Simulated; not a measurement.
A run of the program is set up as follows.

File input.yaml:

```yaml
crystal:
  lattice:
    - [0.0, 2.9, 2.9]
    - [2.9, 0.0, 2.9]
    - [2.9, 2.9, 0.0]
  atoms:
    - { symbol: Sn, position: [0.5, 0.5, 0.5] }
    - { symbol: S, position: [0.0, 0.0, 0.0] }
hamiltonian:
  xc: lda
  pseudopotentials: { kind: paw }
kpoints:
  mp_grid: { grid: [8, 8, 8] }
scf:
  occupations: { method: fermi_dirac, width: 0.05 }
output:
  forces: true
  stress: true
  eigenvalues: true
relax:
  f_tol: 0.01
  max_steps: 40
  cell: { stress_tol: 0.05 }
```

Potentials or basis: built-in PAW.

Run with:

```console
$ dft run input.yaml --threads 2 --pin off --max-ram 5632MiB --backend cpu --events-out ev --progress --plain --runs-dir out
```

**Question.** Predict the space group after relaxing (to 0.05 Å).

**Answer.** Fm-3m (No. 225).

**Question.** What does it give for the band gap on the k mesh?

**Answer.** 0.72 eV, indirect (least direct gap 0.84 eV).

Step by step:
```csv
step,energy change (eV),largest force (eV/Å),volume (Å³)
1,0.0000,0.0000,48.78
2,-0.0197,0.0000,44.50
3,-0.0306,0.0000,46.18
4,-0.0307,0.0000,46.04
5,-0.0303,0.0000,46.04
```

Caveat: the plane-wave basis is chosen anew once the cell has moved, so the energies of steps on either side of that aren't comparable; spin-orbit coupling is left out, which moves the levels of the heavy elements; the PAW data sets come from PBE, with cores solved anew for the run's functional, which leaves a small shift of forces and pressure. LDA usually gives volumes a few per cent too small.

Cost: the LDA cell relaxation behind this (2 atoms in its input) took 4.1 s on 2 threads of Arm Neoverse V1, with a peak memory of 0.31 GiB. The host was shared, and the program was a development build.
